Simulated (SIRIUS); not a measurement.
Runs of SIRIUS 7.10.0 on MgSe. The structure is cubic, space group F-43m (No. 216). The conventional cell has a = 5.938 Å, b = 5.938 Å, c = 5.938 Å, α = 90.00°, β = 90.00°, γ = 90.00°. Se (site symmetry -43m) is surrounded by 4 Mg at 2.57 Å. Mg (site symmetry -43m) has 4 Se at 2.57 Å as nearest neighbours. The cell comes from a database or a generator and needn't be the stable form of this composition.

| task | level | potentials or basis | energy tol | density tol | mixer | mixing beta | max scf | gap on the mesh (eV) | pressure (GPa) | V0 of scaled cells (Å³/atom) | B0 (GPa) |
| --- | --- | --- | --- | --- | --- | --- | --- | --- | --- | --- | --- |
| equation of state | PBE | PseudoDojo 0.4.1 PBE standard (scalar relativistic) | - | - | - | - | - | - | - | 26.96 | (a) |
| single point | PBEsol | PseudoDojo 0.4.1 PBEsol standard (scalar relativistic) | 1e-08 Ha | 1e-06 | anderson | 0.7 | 100 | 2.51 | 0.0 | - | - |
| equation of state | PBEsol | PseudoDojo 0.4.1 PBEsol standard (scalar relativistic) | - | - | - | - | - | - | - | 26.17 | 48 |
| single point | PBE | PseudoDojo 0.4.1 PBE standard (scalar relativistic) | 1e-08 Ha | 1e-06 | anderson | 0.7 | 100 | 2.65 | (b) | - | - |

Alike in all rows: no spin polarisation; cell as given; k mesh 8 × 8 × 8; cutoff (eV) 1177; smearing fermi-dirac 0.05 eV.

Q: Estimate the missing entries.

A: (a) 45; (b) 1.4.

A k mesh can miss the band edges, and the runs leave out spin-orbit coupling on Se.

The runs were made with more than one version of the program.

Wall-clock times with 2 atoms in the input: PBE single point, 54 s; PBEsol single point, 61 s; PBE equation of state, 6.4 min; PBEsol equation of state, 6.7 min. They ran on one thread of AMD EPYC 7R43 (Zen 3) or Arm Neoverse V2. Each time covers all that its run computed. The hosts were shared, so the times are rough.
